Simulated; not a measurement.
Runs of the program on CdS (Greenockite). Symmetry: P6_3mc, No. 186, hexagonal system. Conventional cell: a = 4.150 Å, b = 4.150 Å, c = 6.737 Å, α = 90.00°, β = 90.00°, γ = 120.00°. Cd (site symmetry 3m) is surrounded by 4 S at 2.53 to 2.54 Å. S (site symmetry 3m) has 4 Cd at 2.53 to 2.54 Å as nearest neighbours.

| task | level | potentials or basis | spin | fixed moment (μB) | cell | k mesh | cutoff (eV) | smearing | search for lower states | scf convergence dr2 threshold | scf lower state search | scf mixing algorithm | scf mixing beta | basis error allowed | other keys | mesh quality | gap on the mesh (eV) | pressure (GPa) | moment (μB) | largest force (eV/Å) |
| --- | --- | --- | --- | --- | --- | --- | --- | --- | --- | --- | --- | --- | --- | --- | --- | --- | --- | --- | --- | --- |
| band structure | PBE-PBEsol | all-electron LAPW, non-relativistic | collinear, ferrimagnetic start | - | as given | 7 × 7 × 4 | 247 | tetrahedron | off | - | - | - | - | 0.001 eV/atom | - | not flagged | (a) | 4.6 | 0.00 | 0.08 |
| elastic constants | PBEsol+D4 | all-electron LAPW, inner shells corrected to Dirac's equation | off | - | as given | - | 265 | fermi-dirac 0.01 eV | - | - | light | - | - | 0.001 eV/atom | scf.lower_state_search = light | not flagged | 1.06 | -2.1 | - | 0.07 |
| single point | PBE | all-electron LAPW, scalar-relativistic | off | - | as given | 7 × 7 × 4 | 246 | fermi-dirac 0.05 eV | - | - | - | - | - | 0.001 eV/atom | - | not flagged | 1.20 | 2.1 | - | 0.07 |
| single point | PBE | all-electron LAPW, scalar-relativistic | off | - | as given | 5 × 5 × 3 | 216 | fermi-dirac 0.04 eV | - | - | - | - | - | 0.003 eV/atom | - | not flagged | 1.19 | 2.1 | - | 0.07 |
| relaxation of the atoms | LDA | all-electron LAPW, scalar-relativistic | off | - | atoms relaxed from: atoms moved at random | 5 × 5 × 3 | - | fixed | - | - | off | - | - | 0.001 eV/atom | scf.lower_state_search = off | not flagged | 0.91 | -3.1 | - | - |
| density of states | r2SCAN | all-electron LAPW, scalar-relativistic | collinear, antiferromagnetic start | - | as given | 7 × 7 × 4 | 246 | fermi-dirac 0.025 eV | off | - | - | broyden | 0.9 | 0.001 eV/atom | scf.mixing.algorithm = broyden; scf.mixing.beta = 0.9; … | not flagged | 1.66 | 0.7 | 0.00 | 0.07 |
| density of states | RPBE | all-electron LAPW, scalar-relativistic | collinear, random start | - | volume scaled by 0.92 | 7 × 7 × 4 | 263 | fermi-dirac 0.1 eV | - | - | - | - | - | 0.001 eV/atom | - | not flagged | (b) | 10.8 | 0.00 | 0.09 |
| single point | PBE | all-electron LAPW, scalar-relativistic | off | - | as given | 5 × 5 × 3 | 227 | fermi-dirac 0.04 eV | - | - | - | - | - | 0.002 eV/atom | - | not flagged | 1.19 | 2.1 | - | 0.07 |
| single point | PBE | all-electron LAPW, scalar-relativistic | off | - | atoms moved at random, drawn with an rms of 0.05 Å | 7 × 7 × 4 | 258 | fermi-dirac 0.05 eV | - | - | - | - | - | 0.001 eV/atom | - | not flagged | 1.19 | 2.2 | - | 0.41 |

Question: Estimate the missing entries.

Answer: (a) 1.65; (b) 1.57.

Caveats: the starting moments weren't kept (some runs); relativity is left out, which matters for the heavier elements (some runs); with tetrahedron occupations forces and stress needn't match the slope of the energy (some runs); an odd mesh through Γ misses points on the zone boundary, where band edges often lie (some runs).

A k mesh can miss the band edges, and the runs leave out spin-orbit coupling on Cd.

Run times: 9 timed runs behind this (inputs of 4 atoms) took 4.5 to 94 s of wall time each (median 36 s), on 2 threads of various AMD EPYC and Intel Xeon processors. Among them: PBE single point (4 runs), 4.5 to 79 s each; PBE-PBEsol band structure, 35 s; LDA relaxation, 58 s; PBEsol+D4 elastic-constant run, 94 s. Launch command: `dft run input.yaml --threads 2 --pin off --max-ram 6144MiB --backend cpu --events-out ev --progress --plain --runs-dir out`. This isn't a like-for-like benchmark. The hosts were shared with other jobs. The program was a development build.
